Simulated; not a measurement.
Input, command and steps of a relaxation.

```yaml
crystal:
  lattice:
    - [5.720914, 0.214432, 0.54854]
    - [0.214432, 6.908789, 0.173237]
    - [0.54854, 0.173237, 6.558399]
  atoms:
    - { symbol: Ca, position: [0.6943528866, 0.427233606, 0.4718558395] }
    - { symbol: Ca, position: [0.3260337913, 0.6909349885, 0.1676665833] }
    - { symbol: Ca, position: [0.2565938317, 0.1854709263, 0.2844677273] }
    - { symbol: Ca, position: [0.8885504827, 0.5022558232, 0.937305975] }
    - { symbol: Ca, position: [0.9581808039, 0.0003305612, 0.903407294] }
    - { symbol: Si, position: [0.1634785445, 0.7249735332, 0.6023291815] }
    - { symbol: Si, position: [0.5871533739, 0.027219548, 0.5377097708] }
    - { symbol: Si, position: [0.8594457634, 0.8245129897, 0.3613215565] }
    - { symbol: Si, position: [0.3903540026, 0.2176897648, 0.7887564267] }
    - { symbol: Si, position: [0.5731852917, 0.7680057887, 0.7524215322] }
  symmetry: { detect: false }
basis:
  ecutwfc: 420
kpoints:
  mp_grid: { grid: [2, 2, 2], shift: [0.5, 0.5, 0.5] }
hamiltonian:
  xc: pbe
scf:
  occupations: { method: gaussian, width: 0.1 }
  lower_state_search: "off"
output:
  forces: true
  stress: true
  eigenvalues: true
relax:
  adjacent_minimum: "off"
  f_tol: 0.04
  max_steps: 70
  cell: { stress_tol: 0.3 }
```

```bash
dft run input.yaml --threads 2 --pin off --max-ram 4096MiB --backend cpu --events-out ev --progress --plain --runs-dir out
```

Computed with an electronic-structure code, DFT PBE, scalar-relativistic, plane waves, PAW.

Of 19 frames 10 are shown, positions in Å and forces in eV/Å; the SCF threshold varies from step to step. Steps run on the plane waves of an earlier cell, with a Pulay correction in the pressure. The basis is chosen afresh for the last frame, the zero of the energies, and can be on the way; energy and pressure step there, also at an unchanged geometry. Here that happened at step 17 (-4 meV/atom, 0.2 GPa); the frames before carry an error of that size. The mark taken_back stands on steps that the optimiser undid.

```xyz
10
Lattice="5.7209 0.2144 0.5485 0.2144 6.9088 0.1732 0.5485 0.1732 6.5584" Properties=species:S:1:pos:R:3:forces:R:3 pbc="T T T" step=1 free_energy_over_end_meV_per_atom=456.51 pressure_GPa=3.28
Ca    4.3228    3.1823    3.5495   -0.0890    0.4460    0.3330
Ca    2.1053    4.8725    1.3982    0.3850    0.1740   -0.0080
Ca    1.6638    1.3857    2.0385   -0.1960   -0.2880    0.0480
Ca    5.7052    3.8229    6.7216    0.1660   -0.3320   -0.1280
Ca    5.9773    0.3643    6.4506   -0.8980    0.1820   -0.1100
Si    1.4211    5.1481    4.1656    0.3480   -0.5780   -0.1280
Si    3.6598    0.4071    3.8533   -0.2770    0.5120   -1.0110
Si    5.2918    5.9433    2.9840    1.1540   -0.2430   -0.5290
Si    2.7125    1.7243    5.4248   -0.4520    0.7920    1.6190
Si    3.8566    5.5592    5.3821   -0.1410   -0.6650   -0.0870
10
Lattice="5.4271 0.0701 0.5184 0.0244 7.4258 0.0116 0.4865 0.0194 6.5650" Properties=species:S:1:pos:R:3:forces:R:3 pbc="T T T" step=3 free_energy_over_end_meV_per_atom=261.96 pressure_GPa=0.16
Ca    3.9366    3.3530    3.5769   -0.0810   -0.1590   -0.1470
Ca    2.0526    5.3128    1.2294    0.1990    0.1330    0.1290
Ca    1.3935    1.3550    2.1144   -0.3080    0.0780   -0.0970
Ca    5.2742    3.6554    6.5072    0.1640   -0.3730    0.2080
Ca    5.4465    0.0485    6.3190   -0.0290    0.0650   -0.1340
Si    1.2280    5.1342    4.0191   -0.0720   -0.0750   -0.0930
Si    3.4570    0.3634    3.8473    0.1790    0.5360   -0.2370
Si    4.9703    6.2770    2.8567    0.3160   -0.4700    0.4120
Si    2.6046    1.7085    5.6797    0.0200    0.4430    0.8360
Si    3.4889    5.7451    4.9787   -0.3890   -0.1770   -0.8770
10
Lattice="5.2393 -0.0329 0.4967 -0.1133 7.6991 -0.0382 0.4550 -0.0276 6.4320" Properties=species:S:1:pos:R:3:forces:R:3 pbc="T T T" step=5 free_energy_over_end_meV_per_atom=147.77 pressure_GPa=0.23
Ca    3.6482    3.4407    3.5424   -0.0800   -0.0590   -0.0320
Ca    2.0181    5.5833    1.1433    0.1580    0.1520   -0.0180
Ca    1.1513    1.3573    2.1747   -0.1570   -0.0250    0.0070
Ca    5.0985    3.4262    6.3937    0.3120   -0.2110    0.3090
Ca    5.2868   -0.1704    6.0854    0.2240   -0.0660   -0.0720
Si    0.9753    5.1277    3.8333   -0.3840    0.0130   -0.2040
Si    3.4764    0.5250    3.7114    0.2690    0.1230    0.1010
Si    4.6756    6.2906    2.7829    0.3860   -0.5150   -0.2260
Si    2.5920    1.7274    5.8082   -0.1350    0.0950    0.3500
Si    3.0757    5.9788    4.5401   -0.5910    0.4950   -0.2160
10
Lattice="5.3064 -0.1383 0.5085 -0.2213 7.6814 -0.2021 0.4923 -0.1896 6.2814" Properties=species:S:1:pos:R:3:forces:R:3 pbc="T T T" step=7 free_energy_over_end_meV_per_atom=82.09 pressure_GPa=0.19
Ca    3.5335    3.3516    3.5507   -0.1140   -0.0160    0.0570
Ca    2.0914    5.5686    0.9227    0.0840    0.0630   -0.1360
Ca    1.0815    1.2542    2.2399    0.1550   -0.0030    0.0460
Ca    5.3544    3.0786    6.3453    0.0790   -0.0360    0.1220
Ca    5.4984   -0.5034    5.8974   -0.0430   -0.0840   -0.1390
Si    0.8121    4.8759    3.4716   -0.1170   -0.0530   -0.0390
Si    3.6096    0.4984    3.6463   -0.0760    0.0960    0.2910
Si    4.6680    5.9382    2.4742    0.0690   -0.1920   -0.2540
Si    2.6756    1.6019    5.8586   -0.0620    0.0040    0.0890
Si    2.8004    6.0042    4.0852    0.0250    0.2210   -0.0370
10
Lattice="5.3831 -0.3308 0.4661 -0.4299 7.6228 -0.4110 0.4618 -0.4027 6.1931" Properties=species:S:1:pos:R:3:forces:R:3 pbc="T T T" step=9 free_energy_over_end_meV_per_atom=48.71 pressure_GPa=0.49
Ca    3.3377    3.1495    3.4698    0.0050    0.0330   -0.0660
Ca    2.0497    5.4751    0.5644   -0.0580   -0.0950    0.0370
Ca    1.0167    1.0903    2.3047   -0.1780   -0.0510    0.0620
Ca    5.3398    2.6339    6.2325   -0.1720   -0.0940   -0.1040
Ca    5.6590   -1.0063    5.6549    0.1070   -0.0230   -0.0960
Si    0.6744    4.5695    3.1031    0.0450    0.0350   -0.0280
Si    3.5787    0.4277    3.8681   -0.1240    0.1910    0.3040
Si    4.6114    5.4687    2.0592    0.0510    0.1260    0.0820
Si    2.5413    1.4536    5.9404    0.0230    0.0430   -0.2060
Si    2.6644    5.8158    3.6278    0.3020   -0.1650    0.0140
10
Lattice="5.4346 -0.5056 0.3673 -0.6375 7.7641 -0.5140 0.3628 -0.5076 6.0814" Properties=species:S:1:pos:R:3:forces:R:3 pbc="T T T" step=11 free_energy_over_end_meV_per_atom=15.22 pressure_GPa=-0.04
Ca    3.1876    3.0763    3.1698   -0.0210   -0.1930   -0.1090
Ca    1.9656    5.3552    0.3629   -0.0290   -0.0900   -0.1040
Ca    0.7680    1.0523    2.3080   -0.1160    0.0520    0.0470
Ca    5.0864    2.3656    5.9183   -0.1020    0.0140   -0.0680
Ca    5.8438   -1.3837    5.3869    0.0530    0.0610    0.0010
Si    0.5906    4.5382    2.9127   -0.0230    0.0130    0.0080
Si    3.4012    0.3811    4.0530    0.0540   -0.2680   -0.1210
Si    4.5708    5.3707    1.8353    0.0720    0.1210    0.0440
Si    2.2288    1.5481    5.8359    0.0110    0.1140    0.0880
Si    2.6423    5.7867    3.3807    0.1020    0.1760    0.2140
10
Lattice="5.6633 -0.6887 0.2228 -0.8388 7.7757 -0.6821 0.2435 -0.6729 5.8327" Properties=species:S:1:pos:R:3:forces:R:3 pbc="T T T" step=13 free_energy_over_end_meV_per_atom=16.63 pressure_GPa=-0.49 taken_back
Ca    3.0863    2.8530    2.7077   -0.0090    0.0230   -0.0350
Ca    2.0062    5.3399    0.2367   -0.0290   -0.0600   -0.0590
Ca    0.5227    0.9980    2.2190   -0.0110    0.2700    0.1290
Ca    5.0982    2.0578    5.4661    0.0500   -0.0450   -0.0810
Ca    6.1332   -1.7693    5.0645    0.0720    0.0420   -0.0200
Si    0.3918    4.3189    2.6074    0.3580    0.0210   -0.0240
Si    3.3628    0.1768    3.7101   -0.0130   -0.4070    0.0590
Si    4.7214    5.1412    1.4999   -0.3270    0.0560    0.2770
Si    2.1136    1.4223    5.4304   -0.1380    0.1010    0.0210
Si    2.5796    5.5986    3.2195    0.0470   -0.0010   -0.2660
10
Lattice="5.5332 -0.6292 0.2887 -0.7762 7.7880 -0.6201 0.3006 -0.6120 5.8902" Properties=species:S:1:pos:R:3:forces:R:3 pbc="T T T" step=15 free_energy_over_end_meV_per_atom=4.71 pressure_GPa=-0.06
Ca    3.1114    2.8811    2.8030    0.0000    0.0240    0.0190
Ca    1.9525    5.3064    0.2346   -0.0050   -0.0010   -0.0280
Ca    0.5636    1.0810    2.2703   -0.0040    0.0080    0.0170
Ca    5.0420    2.2012    5.5710   -0.0080    0.0190    0.0020
Ca    6.0259   -1.6061    5.1849   -0.0370   -0.0420   -0.0400
Si    0.4901    4.4113    2.7192    0.0370    0.0580    0.0040
Si    3.3532    0.2022    3.8739    0.0050   -0.0370   -0.0200
Si    4.5996    5.2610    1.6778   -0.0260    0.0200   -0.0180
Si    2.1271    1.5131    5.5725   -0.0210   -0.0190    0.0030
Si    2.6140    5.6330    3.2347    0.0580   -0.0290    0.0610
10
Lattice="5.5238 -0.6328 0.2878 -0.7809 7.7853 -0.6189 0.2980 -0.6113 5.8951" Properties=species:S:1:pos:R:3:forces:R:3 pbc="T T T" step=17 free_energy_over_end_meV_per_atom=0.41 pressure_GPa=0.23
Ca    3.1067    2.8791    2.8142    0.0090    0.0000   -0.0110
Ca    1.9420    5.2989    0.2326    0.0000    0.0060   -0.0040
Ca    0.5604    1.0848    2.2762   -0.0070   -0.0040   -0.0020
Ca    5.0218    2.2061    5.5730    0.0140   -0.0230    0.0080
Ca    6.0082   -1.6195    5.1818    0.0060    0.0330    0.0150
Si    0.4937    4.4203    2.7206   -0.0060   -0.0070    0.0000
Si    3.3443    0.1963    3.8771   -0.0140   -0.0130   -0.0030
Si    4.5847    5.2601    1.6731    0.0100   -0.0050    0.0030
Si    2.1135    1.5045    5.5792   -0.0070   -0.0030   -0.0070
Si    2.6147    5.6249    3.2421   -0.0050    0.0170    0.0030
10
Lattice="5.5419 -0.6606 0.2847 -0.8132 7.8210 -0.6406 0.2980 -0.6332 5.8767" Properties=species:S:1:pos:R:3:forces:R:3 pbc="T T T" step=19 free_energy_over_end_meV_per_atom=0.00 pressure_GPa=0.02
Ca    3.0969    2.8719    2.7876    0.0050   -0.0080    0.0060
Ca    1.9374    5.3117    0.2155   -0.0020    0.0020    0.0170
Ca    0.5424    1.0817    2.2705   -0.0050   -0.0050    0.0040
Ca    5.0302    2.1669    5.5448   -0.0100   -0.0090    0.0200
Ca    6.0368   -1.6664    5.1656    0.0280   -0.0120    0.0100
Si    0.4739    4.4211    2.6954    0.0060    0.0160   -0.0120
Si    3.3412    0.1700    3.8536   -0.0040   -0.0100   -0.0180
Si    4.5874    5.2500    1.6506   -0.0230   -0.0030    0.0150
Si    2.1053    1.4906    5.5462   -0.0010    0.0030   -0.0190
Si    2.6006    5.6285    3.2212    0.0070    0.0260   -0.0240
```

Time: 59 s on 2 threads of Arm Neoverse V1, with other jobs on the host, peak memory 0.44 GiB.

The k mesh is coarse.